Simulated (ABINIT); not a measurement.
A run of ABINIT 10.8.3 (patched build) is set up as follows.

Contents of run.abi:

```
# Pseudopotentials
pp_dirpath "./"
pseudos "Mn.upf, O.upf"

# Structure
acell 5.9433406616 5.9433406616 5.9433406616
rprim
     0.0000000000     0.7071067812     0.7071067812
     0.7071067812     0.0000000000     0.7071067812
     0.7071067812     0.7071067812     0.0000000000
ntypat 2
znucl 25 8
natom 2
typat 1 2
chkprim 0
chksymtnons 0
tolsym 1.0e-6
xred
            0.0            0.0            0.0
            1/2            1/2            1/2

# Plane-wave basis
ecut 48.0
ecutsm 0.5

# k points
kptopt 1
ngkpt 8 8 8
nshiftk 1
shiftk 0.0 0.0 0.0

# Exchange and correlation
ixc 7

# Bands and occupations
nband 16
occopt 3
tsmear 0.00183747

# Spin
nsppol 2
spinat
     0.0000000000     0.0000000000     4.0000000000
     0.0000000000     0.0000000000     0.0000000000

# SCF cycle
nstep 80
tolvrs 1.0e-12

# Output
iomode 3
prteig 0
prtebands 0
prtwf 0
prtden 0

# Relaxation
ionmov 2
optcell 2
ntime 50
tolmxf 2.0e-5
dilatmx 1.08
```

Potentials or basis: PseudoDojo NC SR LDA v0.4.1 standard.

Command:

```console
$ abinit run.abi > log 2>&1
```

Problem. Estimate the relaxed volume.

Solution. 9.31 Å³/atom.

Problem. What does it give for the space group after relaxing (to 0.05 Å)?

Solution. Fm-3m (No. 225).

Final structure:
```
Mn O
1.0
     0.00000    2.10359    2.10359
     2.10359    0.00000    2.10359
     2.10359    2.10359    0.00000
Mn O
1 1
Direct
  0.00000 0.00000 0.00000
  0.50000 0.50000 0.50000
```

Caveat: the volume moved by over 15 %; a cell with one magnetic atom can't hold antiferromagnetic order, which such compounds often take.

A run of the LDA cell relaxation behind this (2 atoms in its input) took 12 min on one thread of Arm Neoverse V2. The host was shared, so the time is rough.
